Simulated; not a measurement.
## ThTe: from pressures at one cell to lattice constants

```cif
data_structure
_symmetry_space_group_name_H-M 'P 1'
_symmetry_Int_Tables_number 1
_cell_length_a 3.8270
_cell_length_b 3.8270
_cell_length_c 3.8270
_cell_angle_alpha 90.000
_cell_angle_beta 90.000
_cell_angle_gamma 90.000
_cell_volume 56.05
loop_
_atom_site_label
_atom_site_type_symbol
_atom_site_fract_x
_atom_site_fract_y
_atom_site_fract_z
_atom_site_occupancy
Th1 Th 0.00000 0.00000 0.00000 1
Te1 Te 0.50000 0.50000 0.50000 1
```

The runs use the primitive cell with vectors (3.827, 0.000, 0.000), (0.000, 3.827, 0.000), (0.000, 0.000, 3.827) Å, to which the k mesh refers.

The cell is COD entry 9008792, as deposited and not checked against the literature; nothing was relaxed.

Spin–orbit coupling is left out, though it moves levels of the heavy atoms by tenths of an eV or more.

All-electron LAPW, scalar-relativistic.

Settings: a Γ-centred 9×9×9 k mesh, Fermi–Dirac smearing of 0.05 eV, basis error target 0.5 meV/atom, no spin polarisation.

With PBE, a Birch–Murnaghan fit over five volumes gives V0 = 28.63 Å³/atom, B0 = 84.4 GPa and B0′ = 4.35. At the listed cell (28.02 Å³/atom) the functionals give these pressures:

| functional | P (GPa) |
| --- | --- |
| PBE | 1.89 |
| LDA | -3.32 |
| PBEsol | -1.82 |
| r²SCAN | 2.70 |

**Question.** Taking the stiffness at this cell, B = B0 + B0′P = 92.7 GPa, to hold for all functionals, estimate each one's zero-pressure volume for this shape.

**Answer.** Murnaghan's form from the cell, V0 = V (1 − B0′P/B)^(−1/B0′), gives LDA 27.11, PBEsol 27.50, r²SCAN 28.91 Å³/atom, against 28.63 for PBE; in length, LDA -1.8 %, PBEsol -1.3 %, r²SCAN +0.3 % from PBE. Each functional's own stiffness differs, by 20 to 30 % at times, and the shifts of volume are uncertain by as much.

**Question.** A second r²SCAN run at V/V(cell) = 0.96 gives 7.05 GPa. Use both r²SCAN points to improve its estimate.

**Answer.** The mean modulus over that step is −ΔP/Δln V = 106 GPa. A Murnaghan curve with the same B0′ through both points has B0 = 86 GPa and V0 = 28.87 Å³/atom, which replaces the first estimate of 28.91.

Cost: 9 timed runs behind this (inputs of 2 atoms) needed 10 to 31 s of wall time each (median 12 s), on one thread of Intel Xeon Platinum 8488C (Sapphire Rapids), where recorded. Some hosts were shared with other jobs. The program was a development build.
